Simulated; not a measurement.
**Run, SrSeO$_{3}$**

input.yaml

```yaml
crystal:
  lattice:
    - [6.550541, 0.0, 0.0]
    - [0.0, 5.458518, 0.0]
    - [-1.32965, 0.0, 4.237981]
  atoms:
    - { symbol: Sr, position: [0.7016, 0.25, 0.3473] }
    - { symbol: Sr, position: [0.2984, 0.75, 0.6527] }
    - { symbol: Se, position: [0.1566, 0.25, 0.0639] }
    - { symbol: Se, position: [0.8434, 0.75, 0.9361] }
    - { symbol: O, position: [0.1081, 0.25, 0.6735] }
    - { symbol: O, position: [0.8919, 0.75, 0.3265] }
    - { symbol: O, position: [0.3287, 0.4855, 0.1743] }
    - { symbol: O, position: [0.6713, 0.9855, 0.8257] }
    - { symbol: O, position: [0.6713, 0.5145, 0.8257] }
    - { symbol: O, position: [0.3287, 0.0145, 0.1743] }
  symmetry: { tolerance: 0.0003 }
kpoints:
  mp_grid: { grid: [4, 5, 6], shift: [0, 0, 0] }
  band_path:
    path:
      - [0.0, 0.0, 0.0]
      - [0.0, -0.5, 0.0]
      - [-0.5, -0.5, 0.0]
      - [-0.5, 0.0, 0.0]
      - [0.0, 0.0, 0.0]
      - [-0.5, 0.0, 0.5]
      - [-0.5, -0.5, 0.5]
      - [0.0, -0.5, 0.0]
      - [0.0, -0.5, 0.5]
      - [0.0, 0.0, 0.5]
      - [0.0, 0.0, 0.0]
    npoints: 6
magnetization:
  spin_polarized: false
scf:
  occupations: { method: fermi_dirac, width: 0.0256 }
  lower_state_search: "off"
  max_iter: 200
hamiltonian:
  pseudopotentials: { kind: paw }
  xc: r2scan
basis:
  ecutwfc: 500
  fft_grid_basis: typed
output:
  forces: true
  stress: true
  eigenvalues: true
  bader: true
  populations: true
  elf: true
  write_potential: true
  volumetric_format: npy
  dos:
    e_range: [-12, 8]
    de: 0.05
    projected: { site_lists: { O: [O], Se: [Se], Sr: [Sr] } }
checkpoint:
  read: saved_state
```

The saved state is an earlier solution for the same cell, perhaps on another mesh. 

Output (shortened):

```
SCF iter   1: F=-21482.8464 eV  Δρ=1.07e-3  dr2=5.17e-4  dr2_τ=7.67e-4
SCF iter   2: F=-21482.8467 eV  Δρ=5.48e-4  dr2=1.04e-4  dr2_τ=1.45e-4
SCF iter   3: F=-21482.8467 eV  Δρ=1.71e-4  dr2=1.95e-5  dr2_τ=1.21e-5
SCF iter   4: F=-21482.8468 eV  Δρ=3.40e-5  dr2=1.27e-6  dr2_τ=1.63e-7
SCF iter   5: F=-21482.8468 eV  Δρ=1.26e-5  dr2=1.68e-7  dr2_τ=3.74e-8
SCF iter   6: F=-21482.8468 eV  Δρ=5.67e-6  dr2=3.10e-8  dr2_τ=1.01e-8
Free energy (F): -21482.8468 eV
Harris-Foulkes:  -21482.8468 eV  (|F-HF|=9.87e-9)
Internal energy: -21482.8468 eV  (E = F + TS)
E sigma→0 (E₀):  -21482.8468 eV
Fermi energy:    8.7636 eV
--- Per-component energies (eV) ---
  E_band       = -1103.8443
  E_kinetic    = 1790.1234
  E_local      = -9126.7342  (includes V_loc(G=0)·N_el)
  E_nonlocal   = -485.8254
  E_hartree    = 3881.8250
  E_xc         = -965.3263
  E_vxc        = -1206.5595  (∫ρ·V_xc dr)
  E_paw        = -10252.8169  (= ΣΔE_a)
  E_vpaw       = 88.9706  (= ΣTr[D̂ρ^β])
  E_aug_tail   = 0.0057  (compensation charges beyond the density's cutoff)
  E_vtau       = 72.5256  (kinetic-family band-sum trace: ∫τ·v_τ [+ j·A + Jᵃ·Aᵃ] dr)
  E_ewald      = -6320.0848
  E_core_change = -4.0133  (= ΣΔE_core)
  E_smearing   =  0.0000  (= −TS)
--- Forces (eV/Å), atoms counted from 1 ---
  atom   1  Sr    -0.0776     0.0000    -0.0746
  atom   2  Sr     0.0776     0.0000     0.0746
  atom   3  Se    -0.6571     0.0000     0.7048
  atom   4  Se     0.6571     0.0000    -0.7048
  atom   5  O      0.1113     0.0000    -1.0350
  atom   6  O     -0.1113     0.0000     1.0350
  atom   7  O      0.2876     0.6572     0.2098
  atom   8  O     -0.2876     0.6572    -0.2098
  atom   9  O     -0.2876    -0.6572    -0.2098
  atom  10  O      0.2876    -0.6572     0.2098
--- Stress (GPa, compression-positive) ---
        1.5335       0.0000       0.4535
        0.0000       3.6575       0.0000
        0.4535       0.0000       4.6888
  P = ⅓ Tr σ = 3.2932 GPa (32.932 kbar)
--- Löwdin populations: 10 sites ---
  site symbol       q [e]
     0     Sr      8.3163
     1     Sr      8.3163
     2     Se     14.4093
     3     Se     14.4093
     4      O      6.9383
     5      O      6.9383
     6      O      6.9497
     7      O      6.9497
     8      O      6.9497
     9      O      6.9497
  spilling = 0.0099 (of n_electrons = 88.0000)
--- Bader charges: 10 sites ---
  site symbol  charge [e]  shift [e]
     0     Sr      1.6910     0.0000
     1     Sr      1.6910     0.0000
     2     Se      2.0479     0.0189
     3     Se      2.0479     0.0189
     4      O     -1.2472     0.0069
     5      O     -1.2472     0.0069
     6      O     -1.2459     0.0060
     7      O     -1.2459     0.0060
     8      O     -1.2459     0.0060
     9      O     -1.2459     0.0060
```

Origin: a database entry at a rescaled volume.

The run behind this (10 atoms in its input) needed 91 s (wall time) on one thread (processor not recorded). The program was a development build.
